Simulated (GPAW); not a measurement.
The system is Ti.

```
Ti
1.0
     0.00000    2.03000    2.03000
     2.03000    0.00000    2.03000
     2.03000    2.03000    0.00000
Ti
1
Direct
  0.00000 0.00000 0.00000
```

This isn't the form of Ti at room conditions, which is hcp.

| Item | Value |
| --- | --- |
| Program | GPAW 26.7.0 |
| Task | relaxation of cell and atoms |
| Functional | PBEsol |
| Dispersion | D3 |
| Potentials or basis | PAW data sets generated in the run's folder for this functional |
| Cutoff | 600 eV |
| Basis | pw |
| k mesh | 11 × 11 × 11 |
| Occupations | fermi-dirac, width 0.05 eV |
| Spin | no spin polarisation |

At the start: pressure -5.5 GPa; volume 16.73 Å³/atom.

Question: How do energy, volume and symmetry change on relaxing?

Answer: Over 3 steps the energy falls by 10.4 meV/atom and the volume is 15.91 Å³/atom (-4.9 %); space group Fm-3m (No. 225, to 0.05 Å).

The path:
| step | energy change (eV) | largest force (eV/Å) | pressure (GPa) | volume (Å³) |
| --- | --- | --- | --- | --- |
| 1 | 0.0000 | 0.0000 | -5.48 | 16.73 |
| 2 | -0.0088 | 0.0000 | -2.89 | 16.33 |
| 3 | -0.0104 | 0.0000 | 0.12 | 15.91 |

Final structure:
```
CELL_PARAMETERS angstrom
0.00000 1.99615 1.99615
1.99615 0.00000 1.99615
1.99615 1.99615 0.00000
ATOMIC_POSITIONS crystal
Ti 0.00000 0.00000 0.00000
```

Caveat: the real-space grid changes only in steps as the cell moves; pairwise dispersion overbinds metals, which lowers pressure and volume.

Timing: the PBEsol+D3 cell relaxation behind this needed 22 s of wall time on one thread of Arm Neoverse V2. The host was shared with other jobs, which can slow a run.
